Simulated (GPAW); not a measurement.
# W (Im-3m) in GPAW: further runs

Aim: see how the results for W move with the level of theory and the settings. Levels: revPBE+D4, BLYP+D3(BJ), BLYP+D4, PBE. Tasks: relaxation of cell and atoms, single point.

All numbers are computed with GPAW 26.7.0; they aren't measurements. Logs are shortened: lines on timing, memory, paths and dates and some standing lists are left out, and cuts for length are marked. The log counts tension as positive stress, the text compression.

### Step 1. Starting point

Symmetry: Im-3m, No. 229, cubic system. Conventional cell: a = 3.165 Å, b = 3.165 Å, c = 3.165 Å, α = 90.00°, β = 90.00°, γ = 90.00°. W (site symmetry m-3m) has 8 W at 2.74 Å as nearest neighbours.

### Step 2. Relaxation of cell and atoms, revPBE+D4

Input file run.py:

```python
from ase.calculators.mixing import SumCalculator
from ase.filters import FrechetCellFilter
from ase.io import read, write
from ase.optimize import FIRE
from dftd4.ase import DFTD4
from gpaw import GPAW, PW

atoms = read('POSCAR')

calc = GPAW(mode=PW(600),
            xc='revPBE',
            kpts={'size': (12, 12, 12), 'gamma': True},
            occupations={'name': 'fermi-dirac', 'width': 0.05},
            nbands=16,
            convergence={'density': 1e-05, 'forces': 0.0001},
            maxiter=150,
            txt='gpaw.txt')
atoms.calc = SumCalculator([calc, DFTD4(method='revpbe')])
opt = FIRE(FrechetCellFilter(atoms), trajectory='relax.traj', logfile='-')
done = opt.run(fmax=0.01, steps=100)
calc.write('gs.gpw')
write('result.traj', atoms)
print('Converged:', done)
print('Cell:', atoms.cell.cellpar().round(4))
print('Volume:', round(atoms.get_volume(), 4))
print(atoms.get_scaled_positions().round(5))
```

Input file POSCAR:

```
W
1.0
   -1.5823450000      1.5823450000      1.5823450000
    1.5823450000     -1.5823450000      1.5823450000
    1.5823450000      1.5823450000     -1.5823450000
W
1
Direct
    0.0000000000      0.0000000000      0.0000000000
```

Potentials or basis: the program's PAW data sets (release 1.2.1) made for this functional, pw.

On the command line:

```console
> OMP_NUM_THREADS=1 python run.py
```

gpaw.txt:

```text
__  _  _
 | _ |_)|_||  |
 |__||  | ||/\| - 26.7.0

Input parameters:
  mode=PW(ecut=600.0),
  convergence={'density': 1e-05, 'forces': 0.0001},
  kpts=MonkhorstPack(size=(12, 12, 12), gamma=True),
  maxiter=150,
  nbands=16,
  occupations=Occupations(name='fermi-dirac', width=0.05),
  xc=XC(name='revPBE')

Diagonalizing LCAO Hamiltonian
Converting LCAO to pw mode

       W

Atoms  # Å, Bohr magnetons
|   | symbol |        x |        y |        z |    initial magnetic moments |
|---|--------|----------|----------|----------|-----------------------------|
| 0 |      W | 0.000000 | 0.000000 | 0.000000 | ( 0.0000,  0.0000,  0.0000) |

Unit cell  # Å
| periodic |         x |         y |         z |  lengths |     angles |
|----------|-----------|-----------|-----------|----------|------------|
|      yes | -1.582345 |  1.582345 |  1.582345 | 2.740702 | 109.471221 |
|      yes |  1.582345 | -1.582345 |  1.582345 | 2.740702 | 109.471221 |
|      yes |  1.582345 |  1.582345 | -1.582345 | 2.740702 | 109.471221 |

Number of symmetries: 48
Symmetry operations  # r_c * U_cc + t_c -> r_c
|    | kind |            matrix            |
|----|------|------------------------------|
|  0 |  σ   |  1, 1, 1,  0, 0,-1,  0,-1, 0 |
|  1 |  C4  |  1, 1, 1,  0, 0,-1, -1, 0, 0 |
|  2 |  C2  |  1, 1, 1,  0,-1, 0,  0, 0,-1 |
|  3 |  S6  |  1, 1, 1,  0,-1, 0, -1, 0, 0 |
|  4 |  S6  |  1, 1, 1, -1, 0, 0,  0, 0,-1 |
|  5 |  C4  |  1, 1, 1, -1, 0, 0,  0,-1, 0 |
|  6 |  E   |  1, 0, 0,  0, 1, 0,  0, 0, 1 |
|  7 |  σ   |  1, 0, 0,  0, 1, 0, -1,-1,-1 |
|  8 |  σ   |  1, 0, 0,  0, 0, 1,  0, 1, 0 |
|  9 |  C3  |  1, 0, 0,  0, 0, 1, -1,-1,-1 |
| 10 |  C3  |  1, 0, 0, -1,-1,-1,  0, 1, 0 |
| 11 |  σ   |  1, 0, 0, -1,-1,-1,  0, 0, 1 |
| 12 |  σ   |  0, 1, 0,  1, 0, 0,  0, 0, 1 |
| 13 |  C2  |  0, 1, 0,  1, 0, 0, -1,-1,-1 |
| 14 |  C3  |  0, 1, 0,  0, 0, 1,  1, 0, 0 |
| 15 |  S4  |  0, 1, 0,  0, 0, 1, -1,-1,-1 |
| 16 |  S4  |  0, 1, 0, -1,-1,-1,  1, 0, 0 |
[... 17 lines left out ...]
| 34 |  σ   |  0,-1, 0, -1, 0, 0,  1, 1, 1 |
| 35 |  C2  |  0,-1, 0, -1, 0, 0,  0, 0,-1 |
| 36 |  C2  | -1, 0, 0,  1, 1, 1,  0, 0,-1 |
| 37 |  S6  | -1, 0, 0,  1, 1, 1,  0,-1, 0 |
| 38 |  S6  | -1, 0, 0,  0, 0,-1,  1, 1, 1 |
| 39 |  C2  | -1, 0, 0,  0, 0,-1,  0,-1, 0 |
| 40 |  C2  | -1, 0, 0,  0,-1, 0,  1, 1, 1 |
| 41 |  i   | -1, 0, 0,  0,-1, 0,  0, 0,-1 |
| 42 |  S4  | -1,-1,-1,  1, 0, 0,  0, 1, 0 |
| 43 |  C3  | -1,-1,-1,  1, 0, 0,  0, 0, 1 |
| 44 |  C3  | -1,-1,-1,  0, 1, 0,  1, 0, 0 |
| 45 |  σ   | -1,-1,-1,  0, 1, 0,  0, 0, 1 |
| 46 |  S4  | -1,-1,-1,  0, 0, 1,  1, 0, 0 |
| 47 |  C2  | -1,-1,-1,  0, 0, 1,  0, 1, 0 |

BZ-sampling:
  Number of BZ points: 1728
  Number of IBZ points: 72

  Monkhorst-Pack size: [12, 12, 12]
  Monkhorst-Pack shift: [0.041666666666666664, 0.041666666666666664, 0.041666666666666664]

K-points  # in reciprocal-cell coordinates
|     |                                coordinates |     weight |
|-----|--------------------------------------------|------------|
|   0 | ( -0.00000000,  -0.00000000,  -0.00000000) | 0.00057870 |
|   1 | (  0.08333333,  -0.00000000,  -0.00000000) | 0.00694444 |
|   2 | (  0.08333333,   0.08333333,  -0.08333333) | 0.00347222 |
|   3 | (  0.16666667,  -0.00000000,  -0.08333333) | 0.01388889 |
|   4 | (  0.16666667,  -0.00000000,  -0.00000000) | 0.00694444 |
|   5 | (  0.16666667,   0.08333333,  -0.08333333) | 0.01388889 |
|   6 | (  0.16666667,   0.16666667,  -0.16666667) | 0.00347222 |
|   7 | (  0.25000000,  -0.08333333,  -0.08333333) | 0.00462963 |
|   8 | (  0.25000000,  -0.00000000,  -0.08333333) | 0.02777778 |
|   9 | (  0.25000000,  -0.00000000,  -0.00000000) | 0.00694444 |
| ... |                                            |            |
|  71 | (  0.50000000,   0.50000000,   0.50000000) | 0.00057870 |

Plane wave coefficients: 543
Cutoff: 600.0 eV

Spin-components: 1 (collinear spins)
Bands:           16
Projectors:      6
Spin-degeneracy: 2
Datatype:        complex128

Parallelization:
  kpt:    1
  domain: 1
  band:   1

Density:
  Valence electrons: 14.0
  Components: 1
  Grid points: [16 16 16]
  Charge: 0.0  # |e|

Potential:
  Grid points: [16 16 16]

species:
  W:
    name:    Tungsten
    Z:       74.0
    valence: 14
    core:    60
    charge:  0.0  # [|e|]
    compensation charges:
      type: gauss
      rc: 0.40  # [Å]
      lmax: 2
    cutoffs:
      filter: 2.36  # [Å]
      core: 3.02  # [Å]
[... 122 lines left out ...]
| 0 |      W | -0.000000 | 0.000000 | -0.000000 | ( 0.0000,  0.0000,  0.0000) |

Unit cell  # Å
| periodic |         x |         y |         z |  lengths |     angles |
|----------|-----------|-----------|-----------|----------|------------|
|      yes | -1.580370 |  1.580370 |  1.580370 | 2.737282 | 109.471221 |
|      yes |  1.580370 | -1.580370 |  1.580370 | 2.737282 | 109.471221 |
|      yes |  1.580370 |  1.580370 | -1.580370 | 2.737282 | 109.471221 |

Number of symmetries: 48
Symmetry operations  # r_c * U_cc + t_c -> r_c
|    | kind |            matrix            |
|----|------|------------------------------|
|  0 |  σ   |  1, 1, 1,  0, 0,-1,  0,-1, 0 |
|  1 |  C4  |  1, 1, 1,  0, 0,-1, -1, 0, 0 |
|  2 |  C2  |  1, 1, 1,  0,-1, 0,  0, 0,-1 |
|  3 |  S6  |  1, 1, 1,  0,-1, 0, -1, 0, 0 |
|  4 |  S6  |  1, 1, 1, -1, 0, 0,  0, 0,-1 |
|  5 |  C4  |  1, 1, 1, -1, 0, 0,  0,-1, 0 |
|  6 |  E   |  1, 0, 0,  0, 1, 0,  0, 0, 1 |
|  7 |  σ   |  1, 0, 0,  0, 1, 0, -1,-1,-1 |
|  8 |  σ   |  1, 0, 0,  0, 0, 1,  0, 1, 0 |
|  9 |  C3  |  1, 0, 0,  0, 0, 1, -1,-1,-1 |
| 10 |  C3  |  1, 0, 0, -1,-1,-1,  0, 1, 0 |
| 11 |  σ   |  1, 0, 0, -1,-1,-1,  0, 0, 1 |
| 12 |  σ   |  0, 1, 0,  1, 0, 0,  0, 0, 1 |
| 13 |  C2  |  0, 1, 0,  1, 0, 0, -1,-1,-1 |
| 14 |  C3  |  0, 1, 0,  0, 0, 1,  1, 0, 0 |
| 15 |  S4  |  0, 1, 0,  0, 0, 1, -1,-1,-1 |
| 16 |  S4  |  0, 1, 0, -1,-1,-1,  1, 0, 0 |
[... 17 lines left out ...]
| 34 |  σ   |  0,-1, 0, -1, 0, 0,  1, 1, 1 |
| 35 |  C2  |  0,-1, 0, -1, 0, 0,  0, 0,-1 |
| 36 |  C2  | -1, 0, 0,  1, 1, 1,  0, 0,-1 |
| 37 |  S6  | -1, 0, 0,  1, 1, 1,  0,-1, 0 |
| 38 |  S6  | -1, 0, 0,  0, 0,-1,  1, 1, 1 |
| 39 |  C2  | -1, 0, 0,  0, 0,-1,  0,-1, 0 |
| 40 |  C2  | -1, 0, 0,  0,-1, 0,  1, 1, 1 |
| 41 |  i   | -1, 0, 0,  0,-1, 0,  0, 0,-1 |
| 42 |  S4  | -1,-1,-1,  1, 0, 0,  0, 1, 0 |
| 43 |  C3  | -1,-1,-1,  1, 0, 0,  0, 0, 1 |
| 44 |  C3  | -1,-1,-1,  0, 1, 0,  1, 0, 0 |
| 45 |  σ   | -1,-1,-1,  0, 1, 0,  0, 0, 1 |
| 46 |  S4  | -1,-1,-1,  0, 0, 1,  1, 0, 0 |
| 47 |  C2  | -1,-1,-1,  0, 0, 1,  0, 1, 0 |

BZ-sampling:
  Number of BZ points: 1728
  Number of IBZ points: 72

  Monkhorst-Pack size: [12, 12, 12]
  Monkhorst-Pack shift: [0.041666666666666664, 0.041666666666666664, 0.041666666666666664]

K-points  # in reciprocal-cell coordinates
|     |                                coordinates |     weight |
|-----|--------------------------------------------|------------|
|   0 | ( -0.00000000,  -0.00000000,  -0.00000000) | 0.00057870 |
|   1 | (  0.08333333,  -0.00000000,  -0.00000000) | 0.00694444 |
|   2 | (  0.08333333,   0.08333333,  -0.08333333) | 0.00347222 |
|   3 | (  0.16666667,  -0.00000000,  -0.08333333) | 0.01388889 |
|   4 | (  0.16666667,  -0.00000000,  -0.00000000) | 0.00694444 |
|   5 | (  0.16666667,   0.08333333,  -0.08333333) | 0.01388889 |
|   6 | (  0.16666667,   0.16666667,  -0.16666667) | 0.00347222 |
|   7 | (  0.25000000,  -0.08333333,  -0.08333333) | 0.00462963 |
|   8 | (  0.25000000,  -0.00000000,  -0.08333333) | 0.02777778 |
|   9 | (  0.25000000,  -0.00000000,  -0.00000000) | 0.00694444 |
| ... |                                            |            |
|  71 | (  0.50000000,   0.50000000,   0.50000000) | 0.00057870 |

Plane wave coefficients: 543
Cutoff: 600.0 eV

Spin-components: 1 (collinear spins)
Bands:           16
Projectors:      6
Spin-degeneracy: 2
Datatype:        complex128

Parallelization:
  kpt:    1
  domain: 1
  band:   1

Density:
  Valence electrons: 14.0
  Components: 1
  Grid points: [16 16 16]
  Charge: 0.0  # |e|

Potential:
  Grid points: [16 16 16]

species:
  W:
    name:    Tungsten
    Z:       74.0
    valence: 14
    core:    60
    charge:  0.0  # [|e|]
    compensation charges:
      type: gauss
      rc: 0.40  # [Å]
      lmax: 2
    cutoffs:
      filter: 2.36  # [Å]
      core: 3.02  # [Å]
    projectors
    | kind |    occ | energy [eV] | rcut [Å] |
    |------|--------|-------------|----------|
    |   5s |  2.000 |     -78.785 |    1.344 |
    |   6s |  2.000 |      -5.639 |    1.344 |
    |   5p |  6.000 |     -43.193 |    1.355 |
    |   6p |  0.000 |      -1.336 |    1.355 |
    |   5d |  4.000 |      -4.444 |    1.228 |
    |    d |        |      22.768 |    1.228 |

    Using partial waves for W as LCAO basis

Reference energy: -438781.139344  # eV

eigensolver:
  PPCG
  Converge bands: occupied
  niter=2

density mixing:
  MSR1-Mixer
  Pratt-step length: 0.05
  Maximum mixing coefficient: 0.75
  Old densities: 10
  SVD Regularization: 0.005
  Good broyden scale: 1.0
  Trust region scale: 1.0
  Backstep threshold: 4.0
  History deletion threshold: 6.0
  Fourier metric: weight=20.0, sigma=0.015

occupation numbers:
  Fermi-Dirac:
    width: 0.0500  # eV

poisson solver:
  ecut: 4800.0  # eV

xc functional:
  name: revPBE with 2 nearest neighbor stencil

convergence criteria:
- Maximum integral of absolute [dens]ity change: 1e-05 electrons / valence electron
- Maximum change in the atomic [forces] across last 2 cycles: 0.0001 eV/Ang OR
Maximum error relative to the maximum force is below inf
- Maximum [total energy] change in last 3 cyles: 0.0005 eV / valence electron
- Maximum integral of absolute [eigenst]ate change: 4e-08 eV^2 / valence electron
maximum number of iterations: 150

SCF iterations
|iter     | |      energy | eigst |  dens |force |
|---------|-|-------------|-------|-------|------|
|iter:   1| |  -11.133226 | -3.06 |       |      |
|iter:   2| |  -11.133166 | -6.30 | -2.77 |      |
|iter:   3| |  -11.132873c| -5.26 | -2.82 |      |
|iter:   4| |  -11.132874c| -7.02 | -3.76 |      |
|iter:   5| |  -11.132877c| -8.04c| -4.04 |      |
|iter:   6| |  -11.132876c| -9.08c| -5.38c|      |
|iter:   7| |  -11.132876c| -9.61c| -5.71c|-25.26c|

Converged in 7 steps
Energy contributions relative to reference atoms: (reference = -438781.139344)

Energy contributions:
  Kinetic:           8.838258
  Coulomb:         -10.330184
  Zero:              0.004507
  External:          0.000000
  Xc:               -9.643118
  Entropy:          -0.004679
  Spinorbit:         0.000000
  ----------------------------
  Free energy:     -11.135216
  Extrapolated:    -11.132876

dipole moment: (-5.891497, -5.891497, -5.891497)  # |e|*Ang

Fermi level: 14.666
Eigenvalues  # (at kpt = [-0.000, -0.000, -0.000])
| band index |      eig [eV] | occ [0-2] |
|------------|---------------|-----------|
|          0 |       -59.237 |     2.000 |
|          1 |       -23.059 |     2.000 |
|          2 |       -23.059 |     2.000 |
|          3 |       -23.059 |     2.000 |
|          4 |         5.154 |     2.000 |
|          5 |        13.528 |     2.000 |
[... 8 lines left out ...]
|         14 |        41.576 |     0.000 |
|         15 |        44.837 |     0.000 |

No gap
No difference between direct/indirect transitions

Stress tensor  # eV/Ang^3
|         x |         y |         z |
|-----------|-----------|-----------|
| -0.061827 |  0.000000 |  0.000000 |
|  0.000000 | -0.061827 |  0.000000 |
|  0.000000 |  0.000000 | -0.061827 |

Forces  # eV/Ang
|        x |        y |        z |
|----------|----------|----------|
| -0.00000 | -0.00000 | -0.00000 |  # W    0

# Writing to gs.gpw (mode='')
```

Wall time 15 s (1 thread of Arm Neoverse V2, shared host); peak memory 0.16 GiB.

What came out:

* Free energy: -12.1529 eV
* Relaxed volume: 15.79 Å³/atom
* Relaxed cell: a = 2.737 Å, b = 2.737 Å, c = 2.737 Å, α = 109.47°, β = 109.47°, γ = 109.47°
* Space group after relaxing (to 0.05 Å): Im-3m (No. 229)
* Energy gained by relaxing: 0.2 meV/atom
* Ionic steps: 2
* Pressure after relaxing: -0.1 GPa
* Band gap on the k mesh: none (metal or under the smearing width)
* Dispersion energy per atom: -1.018 eV

The path:
```tsv
step	energy change (eV)	largest force (eV/Å)	pressure (GPa)	volume (Å³)
1	0.0000	0.0000	-1.26	15.85
2	-0.0002	0.0000	-0.09	15.79
```

Final structure:
```yaml
crystal:
  lattice:
    - [-1.58037, 1.58037, 1.58037]
    - [1.58037, -1.58037, 1.58037]
    - [1.58037, 1.58037, -1.58037]
  atoms:
    - { symbol: W, position: [0.00000, 0.00000, 0.00000] }
```

Levels at points of the mesh, in eV from the Fermi level:
```tsv
k point	band 5	band 6	band 7	band 8	band 9	band 10
(0.00, 0.00, 0.00)	-9.51	-1.14	-1.14	-1.14	2.35	2.35
(0.50, 0.50, 0.00)	-6.18	-3.48	0.76	2.26	3.23	6.27
(0.50, 0.50, 0.50)	-5.76	-5.76	5.27	5.27	5.27	8.38
```

Caveat: the real-space grid changes only in steps as the cell moves; pairwise dispersion overbinds metals, which lowers pressure and volume.

### Step 3. Relaxation of cell and atoms, BLYP+D3(BJ)

Input file run.py:

```python
from ase.calculators.mixing import SumCalculator
from ase.filters import FrechetCellFilter
from ase.io import read, write
from ase.optimize import FIRE
from dftd3.ase import DFTD3
from gpaw import GPAW, PW, setup_paths

setup_paths.insert(0, '.')

atoms = read('W.xyz')

calc = GPAW(mode=PW(600),
            xc='BLYP',
            kpts={'size': (12, 12, 12), 'gamma': True},
            occupations={'name': 'fermi-dirac', 'width': 0.05},
            nbands=16,
            convergence={'density': 1e-05, 'forces': 0.0001},
            eigensolver='davidson',
            maxiter=150,
            txt='gpaw.txt')
atoms.calc = SumCalculator([calc, DFTD3(method='blyp', damping='d3bj')])
opt = FIRE(FrechetCellFilter(atoms), trajectory='relax.traj', logfile='-')
done = opt.run(fmax=0.02, steps=100)
calc.write('gs.gpw')
write('result.traj', atoms)
print('Converged:', done)
print('Cell:', atoms.cell.cellpar().round(4))
print('Volume:', round(atoms.get_volume(), 4))
print(atoms.get_scaled_positions().round(5))
```

Input file W.xyz:

```xyz
1
Lattice="-1.5823450000 1.5823450000 1.5823450000 1.5823450000 -1.5823450000 1.5823450000 1.5823450000 1.5823450000 -1.5823450000" Properties=species:S:1:pos:R:3 pbc="T T T"
W      0.0000000000      0.0000000000      0.0000000000
```

Potentials or basis: PAW data sets generated in the run's folder for this functional, pw.

On the command line:

```console
> gpaw-setup -f BLYP W
> OMP_NUM_THREADS=1 python run.py
```

gpaw.txt:

```text
__  _  _
 | _ |_)|_||  |
 |__||  | ||/\| - 26.7.0

Input parameters:
  mode=PW(ecut=600.0),
  convergence={'density': 1e-05, 'forces': 0.0001},
  eigensolver=Davidson(niter=2),
  kpts=MonkhorstPack(size=(12, 12, 12), gamma=True),
  maxiter=150,
  nbands=16,
  occupations=Occupations(name='fermi-dirac', width=0.05),
  xc=XC(name='BLYP')

Diagonalizing LCAO Hamiltonian
Converting LCAO to pw mode

       W

Atoms  # Å, Bohr magnetons
|   | symbol |        x |        y |        z |    initial magnetic moments |
|---|--------|----------|----------|----------|-----------------------------|
| 0 |      W | 0.000000 | 0.000000 | 0.000000 | ( 0.0000,  0.0000,  0.0000) |

Unit cell  # Å
| periodic |         x |         y |         z |  lengths |     angles |
|----------|-----------|-----------|-----------|----------|------------|
|      yes | -1.582345 |  1.582345 |  1.582345 | 2.740702 | 109.471221 |
|      yes |  1.582345 | -1.582345 |  1.582345 | 2.740702 | 109.471221 |
|      yes |  1.582345 |  1.582345 | -1.582345 | 2.740702 | 109.471221 |
[... 163 lines left out ...]
SCF iterations
[... 1757 lines left out ...]
| 0.00000 | -0.00000 | -0.00000 |  # W    0

Interpolating wave functions to new cell

       W
[... 175 lines left out ...]
SCF iterations
|iter     | |      energy | eigst |  dens |force |
|---------|-|-------------|-------|-------|------|
|iter:   1| |   -9.873935 |       |       |      |
|iter:   2| |   -9.873935 | -9.14c| -3.99 |      |
|iter:   3| |   -9.873937c| -7.53c| -4.03 |      |
|iter:   4| |   -9.873937c|-10.09c| -4.93 |      |
|iter:   5| |   -9.873937c|-10.28c| -5.16c|      |
|iter:   6| |   -9.873937c|-11.97c| -6.46c|-26.40c|

Converged in 6 steps
Energy contributions relative to reference atoms: (reference = -438797.434592)
[... 39 lines left out ...]
Stress tensor  # eV/Ang^3
|         x |         y |         z |
|-----------|-----------|-----------|
| -0.113076 |  0.000000 |  0.000000 |
|  0.000000 | -0.113076 |  0.000000 |
|  0.000000 |  0.000000 | -0.113076 |

Forces  # eV/Ang
|       x |       y |        z |
|---------|---------|----------|
| 0.00000 | 0.00000 | -0.00000 |  # W    0

Interpolating wave functions to new cell

       W
[... 467 lines left out ...]
Stress tensor  # eV/Ang^3
|         x |         y |         z |
|-----------|-----------|-----------|
| -0.114346 |  0.000000 |  0.000000 |
|  0.000000 | -0.114346 |  0.000000 |
|  0.000000 |  0.000000 | -0.114346 |

Forces  # eV/Ang
|        x |       y |        z |
|----------|---------|----------|
| -0.00000 | 0.00000 | -0.00000 |  # W    0

# Writing to gs.gpw (mode='')
```

stdout:

```text
Step          Energy          fmax
FIRE:    0      -11.595639        0.367045
FIRE:    1      -11.597902        0.036975
FIRE:    2      -11.596105        0.335130
FIRE:    3      -11.596853        0.257234
FIRE:    4      -11.597687        0.120487
FIRE:    5      -11.597894        0.042493
FIRE:    6      -11.597898        0.040074
FIRE:    7      -11.597904        0.035369
FIRE:    8      -11.597910        0.028694
FIRE:    9      -11.597918        0.020346
FIRE:   10      -11.597922        0.010841
Converged: True
Cell: [  2.7299   2.7299   2.7299 109.4712 109.4712 109.4712]
Volume: 15.6606
[[0. 0. 0.]]
```

Run time: 54 s. Hardware: 1 thread of Arm Neoverse V2, shared host; peak memory 0.23 GiB.

Results:

```yaml
Free_energy: -11.6001 eV
Relaxed_volume: 15.66 Å³/atom
Relaxed_cell: a = 2.730 Å, b = 2.730 Å, c = 2.730 Å, α = 109.47°, β = 109.47°, γ = 109.47°
Space_group_after_relaxing_to_0.05_Å: Im-3m (No. 229)
Energy_gained_by_relaxing: 2.3 meV/atom
Ionic_steps: 11
Pressure_after_relaxing: -0.1 GPa
Band_gap_on_the_k_mesh: none (metal or under the smearing width)
Dispersion_energy_per_atom: -1.725 eV
```

The path:
```csv
step,energy change (eV),largest force (eV/Å),pressure (GPa),volume (Å³)
1,0.0000,0.0000,-3.71,15.85
2,-0.0023,0.0000,-0.38,15.67
3,-0.0005,0.0000,3.47,15.49
4,-0.0012,0.0000,2.65,15.52
5,-0.0020,0.0000,1.24,15.59
6,-0.0023,0.0000,-0.43,15.68
7,-0.0023,0.0000,-0.41,15.68
8,-0.0023,0.0000,-0.36,15.67
9,-0.0023,0.0000,-0.29,15.67
10,-0.0023,0.0000,-0.21,15.67
11,-0.0023,0.0000,-0.11,15.66
```

Final structure:
```cif
data_structure
_symmetry_space_group_name_H-M 'P 1'
_symmetry_Int_Tables_number 1
_cell_length_a 2.7299
_cell_length_b 2.7299
_cell_length_c 2.7299
_cell_angle_alpha 109.471
_cell_angle_beta 109.471
_cell_angle_gamma 109.471
_cell_volume 15.66
loop_
_atom_site_label
_atom_site_type_symbol
_atom_site_fract_x
_atom_site_fract_y
_atom_site_fract_z
_atom_site_occupancy
W1 W 0.00000 0.00000 0.00000 1
```

Caveat: the real-space grid changes only in steps as the cell moves; pairwise dispersion overbinds metals, which lowers pressure and volume. The run has no spin-orbit coupling, so splittings on W are missing.

[end of part 1 of 2]
